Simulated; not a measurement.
Equation of state of CdTe

```
CELL_PARAMETERS angstrom
0.00000 3.20500 3.20500
3.20500 0.00000 3.20500
3.20500 3.20500 0.00000
ATOMIC_POSITIONS crystal
Cd 0.00000 0.00000 0.00000
Te 0.75000 0.75000 0.75000
```

The cell is COD entry 1010539, as deposited and not checked against the literature; nothing was relaxed. It differs from other determinations.

No spin–orbit coupling, which matters for the heavy atoms here.

Methods: DFT, PBE, all-electron LAPW, scalar-relativistic; DFT, PBE, PAW with the program's default frozen-core files, scalar-relativistic.

For LAPW: a Γ-centred 9×9×9 k mesh, Fermi–Dirac smearing of 0.08 eV, basis error target 1 meV/atom, no spin polarisation. PAW takes a cutoff of 420 eV at this cell. The runs share mesh, smearing and spin set-up. Plane-wave (PAW) pressures include the program's estimate of the Pulay term.

The cell above is scaled evenly, with fractional coordinates and shape held.

| V/V(cell) | V (Å³/atom) | P, LAPW (GPa) | P, PAW (GPa) | gap on the k mesh, LAPW (eV) | free energy over the lowest listed, PAW (meV/atom) |
| --- | --- | --- | --- | --- | --- |
| 0.9405 | 30.963 | 8.06 | 8.04 | 1.06 | 108.0 |
| 0.9800 | 32.263 | 5.40 | 5.38 | 0.94 | 53.9 |
| 1.0000 | 32.922 | 4.25 | 4.24 | 0.87 | 34.2 |
| 1.0200 | 33.580 | 3.22 | 3.21 | 0.81 | 18.9 |
| 1.0600 | 34.897 | 1.46 | 1.45 | 0.70 | 0.0 |

Timing: 10 timed runs behind this (inputs of 2 atoms) took 5.7 to 28 s of wall time each (median 18 s), on one thread of Arm Neoverse V2. Launch command: `dft run input.yaml --threads 1 --pin off --max-ram 2048MiB --backend cpu --events-out ev --progress --plain --runs-dir out`. The hosts were shared with other jobs. The program was a development build.
